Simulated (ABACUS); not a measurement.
# Sr3SnO under changes of volume

One of the cells (26.844 Å³/atom); the others are scaled copies at fixed shape and fractional positions:

```
Sn Sr O
1.0
     5.12000    0.00000    0.00000
     0.00000    5.12000    0.00000
     0.00000    0.00000    5.12000
Sn Sr O
1 3 1
Cartesian
  0.0000 0.0000 0.0000
  2.5600 2.5600 0.0000
  2.5600 0.0000 2.5600
  0.0000 2.5600 2.5600
  2.5600 2.5600 2.5600
```

- Program: ABACUS 3.10.1
- Functional: PBE
- Potentials or basis: PseudoDojo NC SR 0.4.1 PBE standard
- Cutoff: 1143 eV
- Density cutoff: 4572 eV
- Basis: plane waves
- k mesh: 5 × 5 × 5
- Occupations: fermi-dirac, width 0.05 eV
- Spin: no spin polarisation

```csv
volume (Å³/atom),energy over the lowest point (meV/atom),pressure (GPa)
25.233,?,?
25.770,19.61,3.6
26.307,9.48,2.4
26.844,3.07,1.4
27.380,0.02,0.4
27.917,0.00,-0.4
28.454,2.71,-1.2
```

**Question.** What does the run at 25.233 Å³/atom give?

**Answer.** Energy over the lowest point 33.87 meV/atom; pressure 4.9 GPa.

Worked out: A Birch-Murnaghan fit of order 3 (a polynomial in V^(-2/3)) to the other rows has its minimum at 27.65 Å³/atom with B0 = V·E''(V) = 44 GPa and B' = 4.3. It gives 33.87 meV/atom at 25.233 Å³/atom, against the run's 33.87, and -dE/dV = 4.9 GPa, against 4.9.

Energies are extrapolated to zero smearing.

Time and hardware: 7 timed runs behind this (PBE equation of state; inputs of 5 atoms) needed 16 to 18 s of wall time each (median 16 s), on 4 MPI ranks of Intel Xeon Platinum 8488C (Sapphire Rapids). Launch command: `OMP_NUM_THREADS=1 mpirun -np 4 abacus > log`. The hosts were shared with other jobs.
